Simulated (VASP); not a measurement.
Set up this calculation in VASP 6.6.1, as the native input.

| Quantity | Value |
| --- | --- |
| Task | relaxation of cell and atoms |
| Functional | PBEsol |
| Dispersion | D3 |
| Potentials or basis | VASP PAW PBE potentials, release 54 (Cs_sv, I) |
| Cutoff | 600 eV |
| k mesh | 6 × 6 × 6 |
| Occupations | gaussian, width 0.1 eV |
| Spin | no spin polarisation |
| Further INCAR settings | ALGO = Normal; EDIFF = 1e-07; IBRION = 2; EDIFFG = -0.02; NSW = 40; ISIF = 3 |

The structure of CsI lies in POSCAR:

```
CsI
1.0
    0.0000000000      3.9050812520      3.9050812520
    3.9050812520      0.0000000000      3.9050812520
    3.9050812520      3.9050812520      0.0000000000
Cs I
1 1
Cartesian
    0.0000000000      0.0000000000      0.0000000000
    3.9050812520      3.9050812520      3.9050812520
```

The cell comes from a database or a generator and needn't be the stable form of this composition.

One way to write it, as run:

INCAR

```
SYSTEM = CsI
ALGO = Normal
EDIFF = 1E-7
EDIFFG = -0.02
ENCUT = 600
GGA = PS
IBRION = 2
ISIF = 3
ISMEAR = 0
IVDW = 11
LASPH = .True.
LCHARG = .False.
LREAL = .False.
LWAVE = .False.
NELM = 100
NSW = 40
PREC = Accurate
SIGMA = 0.1
```

KPOINTS

```
k-points
0
Gamma
  6 6 6
  0 0 0
```

Potentials or basis: VASP PAW PBE potentials, release 54 (Cs_sv, I).

Run with:

```sh
$ cat potpaw_PBE.54/Cs_sv/POTCAR potpaw_PBE.54/I/POTCAR > POTCAR
$ mpirun -np 1 vasp_std > vasp.out
```

It gave:

```yaml
Relaxed_volume: 56.22 Å³/atom
Relaxed_cell: a = 5.418 Å, b = 5.418 Å, c = 5.418 Å, α = 60.00°, β = 60.00°, γ = 60.00°
Space_group_after_relaxing_to_0.05_Å: Fm-3m (No. 225)
Energy_gained_by_relaxing: 5.8 meV/atom
Ionic_steps: 3
Pressure_after_relaxing: 0.0 GPa
Band_gap_on_the_k_mesh: 3.88 eV, direct
Dispersion_energy_per_atom: -0.166 eV
```

Caveat: the PAW data sets were made with another functional, which shifts forces and pressure a little; spin-orbit coupling is left out, which moves the levels of the heavy elements.

It took 86 s on 1 thread of Intel(R) Xeon(R) Platinum 8488C (Sapphire Rapids) (shared host), peak memory 0.35 GiB.
